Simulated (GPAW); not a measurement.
Crystal: BeS.

```
S Be
1.0
     0.00000    2.42500    2.42500
     2.42500    0.00000    2.42500
     2.42500    2.42500    0.00000
S Be
1 1
Direct
  0.75000 0.75000 0.75000
  0.00000 0.00000 0.00000
```

```yaml
Program: GPAW 26.7.0
Task: relaxation of cell and atoms
Functional: revPBE
Dispersion: D4
Potentials_or_basis: the program's PAW data sets (release 1.2.1) made for this functional
Cutoff: 800 eV
Basis: pw
k_mesh: 9 × 9 × 9
Occupations: fermi-dirac, width 0.05 eV
Spin: no spin polarisation
```

At the start: pressure -2.4 GPa; volume 14.26 Å³/atom.

Task: Where does the relaxation end?

Result: Over 3 steps the energy falls by 2.6 meV/atom and the volume is 13.91 Å³/atom (-2.5 %); space group F-43m (No. 216, to 0.05 Å).

Step by step:
| step | energy change (eV) | largest force (eV/Å) | pressure (GPa) | volume (Å³) |
| --- | --- | --- | --- | --- |
| 1 | 0.0000 | 0.0000 | -2.41 | 28.52 |
| 2 | -0.0018 | 0.0000 | -1.98 | 28.39 |
| 3 | -0.0052 | 0.0000 | 0.05 | 27.81 |

Final structure:
```
CELL_PARAMETERS angstrom
0.00000 2.40481 2.40481
2.40481 0.00000 2.40481
2.40481 2.40481 0.00000
ATOMIC_POSITIONS crystal
S 0.75000 0.75000 0.75000
Be 0.00000 0.00000 0.00000
```

Caveat: the real-space grid changes only in steps as the cell moves.

Time and hardware: the revPBE+D4 cell relaxation behind this (2 atoms in its input) took 72 s of wall time on one thread of Arm Neoverse V1. The host was shared, so the time is rough.
